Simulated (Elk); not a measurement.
The geometry is COD entry 1524957, unchecked; take it as a test cell.

A run on TbCu: DFT, PBE, all-electron APW+lo, Dirac cores, scalar-relativistic bands (Elk 11.2.3 with local patches). The input:

```
tasks
  0
  110
  115
  15

xctype
  20

rgkmax
  8.0

gmaxvr
  16.0

lmaxapw
  10

lmaxo
  7

lmaxi
  3

nrmtscf
  2.0

nempty
  2

epspot
  1e-06

epsengy
  1e-05

maxscl
  120

hmaxvr
  6.0

lradstp
  4

swidth
  0.002

reducebf
  0.5

spinpol
  .true.

tforce
  .true.

sppath
  './'

avec
  6.53278321283 0.00000000000 0.00000000000
  0.00000000000 6.53278321283 0.00000000000
  0.00000000000 0.00000000000 6.61026198394

atoms
  2
  'Tb.in'
  1
  0.500000000000 0.500000000000 0.500000000000   0.000 0.000 -0.500
  'Cu.in'
  1
  0.000000000000 0.000000000000 0.000000000000   0.000 0.000 0.000

ngridk
  10 10 9
```

Sphere radii set in the species files: Tb 2.80, Cu 2.40 bohr.

Total energy and RMS change of the potential by loop (first and last loops):

| loop | E (Ha) | RMS ΔV (Ha) |
| --- | --- | --- |
| 1 | -13372.124824 | – |
| 2 | -13374.702781 | 2.60e+00 |
| 3 | -13373.606154 | 2.63e+00 |
| 4 | -13371.170446 | 2.50e+00 |
| 5 | -13371.773056 | 2.18e+00 |
| 113 | -13374.151894 | 6.46e-06 |
| 114 | -13374.152008 | 8.96e-06 |
| 115 | -13374.152004 | 7.65e-06 |
| 116 | -13374.152125 | 7.77e-06 |
| 117 | -13374.152017 | 7.97e-06 |
| 118 | -13374.151966 | 1.45e-05 |
| 119 | -13374.151931 | 1.07e-05 |
| 120 | -13374.151764 | – |

Messages:

```
Warning(occupy): not enough empty states for s.c. loop 1
Warning(occupy): not enough empty states for s.c. loop 2
[...]
Warning(occupy): not enough empty states for s.c. loop 119
Warning(occupy): not enough empty states for s.c. loop 120
```

Q: Did this run give a result to trust?

A: No. The loop stopped after 120 iterations without meeting its targets.

Time and hardware: the Elk run behind this (2 atoms in its input) lasted 29 min of wall time on one thread of Arm Neoverse N1. The command was `OMP_NUM_THREADS=1 elk`. The host was shared with other jobs, which can slow a run.
